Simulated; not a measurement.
# Mechanical response of LiPd (Pm-3m)

```
Li Pd
1.0
     2.93871    0.00000    0.00000
     0.00000    2.93871    0.00000
     0.00000    0.00000    2.93871
Li Pd
1 1
Direct
  0.00000 0.00000 0.00000
  0.50000 0.50000 0.50000
```

Computed, not measured; unless marked otherwise by PBEsol, all-electron LAPW, scalar-relativistic. k mesh 16×16×16, Fermi-Dirac smearing of 0.080 eV, basis error target 0.5 meV/atom. The cell was relaxed by PAW under this functional.

The cell is cubic and carries a residual pressure of -0.04 GPa at this level. Each strain component that symmetry leaves independent is applied at ±0.005, the ions relax wherever a strain frees them, and the stress (tension positive, GPa) is read. Shears are engineering strains, γ = 2ε.

```tsv
strain	size	σxx	σyy	σzz	σyz	σxz	σxy
xx	-0.005	-0.5336	-0.3317	-0.3317	0.0000	0.0000	0.0000
xx	+0.005	0.5750	0.3988	0.3988	0.0000	0.0000	0.0000
yz	-0.005	0.0343	0.0368	0.0368	-0.2499	0.0000	0.0000
yz	+0.005	0.0343	0.0368	0.0368	0.2499	0.0000	0.0000
```

A central difference gives one constant, for example C11 ≈ (0.5750 − (-0.5336))/(0.01) = 110.9 GPa; the program then imposes the crystal's symmetry on the whole matrix.

Task: What are the independent elastic constants?

Result: C11 = 110.9, C12 = 73.1, C44 = 50.0 GPa.

Task: Do they meet the Born conditions?

Result: C11 − C12 = 37.8, C11 + 2C12 = 257.0 and C44 = 50.0 GPa must all be positive, so the crystal is elastically stable; that says nothing yet of its phonons.

Task: What moduli does a random aggregate of grains have?

Result: B = (C11 + 2C12)/3 = 85.7 GPa. G_V = (C11 − C12 + 3C44)/5 = 37.5 and G_R = 5(C11 − C12)C44/(4C44 + 3(C11 − C12)) = 30.2, so G_H = 33.8 GPa. Then E = 9BG/(3B + G) = 89.7 GPa, ν = (3B − 2G)/(6B + 2G) = 0.325 and B/G = 2.53, on the ductile side of Pugh's 1.75 (a rule of thumb).

Task: With the density of 7.417 g/cm³, how fast does sound travel, and what Debye temperature follows?

Result: 

```json
{"direction": "[100]", "slow (m/s)": "2596", "middle (m/s)": "2596", "fast (m/s)": "3866"}
{"direction": "[110]", "slow (m/s)": "1596", "middle (m/s)": "2596", "fast (m/s)": "4374"}
{"direction": "[111]", "slow (m/s)": "1986", "middle (m/s)": "1986", "fast (m/s)": "4531"}
```

The mean of v⁻³ over directions and branches gives v_m = 2359 m/s and θ_D = (ħ/k_B) v_m (6π²n)^(1/3) = 301 K, n being atoms per volume. Young's modulus spans 53 to 126 GPa over directions, and the universal anisotropy index is 1.23.

Task: How far do the constants move if PAW replaces LAPW in the same cell?

Result: 

```
constant  LAPW (GPa)  PAW (GPa)  difference
     C11       110.9      110.9         0.0
     C12        73.1       73.1         0.0
     C44        50.0       50.0         0.0
```

Task: What happens at 20 GPa (cell relaxed there)?

Result: The volume falls to 0.8531 of its value, and C11 = 239.3, C12 = 142.2, C44 = 71.5 GPa (slopes of the stress), in this structure whether or not another phase takes over.

Limits of these numbers: responses of metals move with mesh and smearing; the frozen-core PAW files of the compared runs were fitted under PBE, their cores solved anew for this functional.

Run times: 3 timed runs behind this (PBEsol elastic-constant; inputs of 2 atoms) took 46 s to 5.2 min of wall time each, on one thread of Arm Neoverse V1. Launch command: `dft run input.yaml --threads 1 --pin off --max-ram 2048MiB --backend cpu --events-out ev --progress --plain --runs-dir out`. The hosts were shared, so the times are rough. The program was a development build.
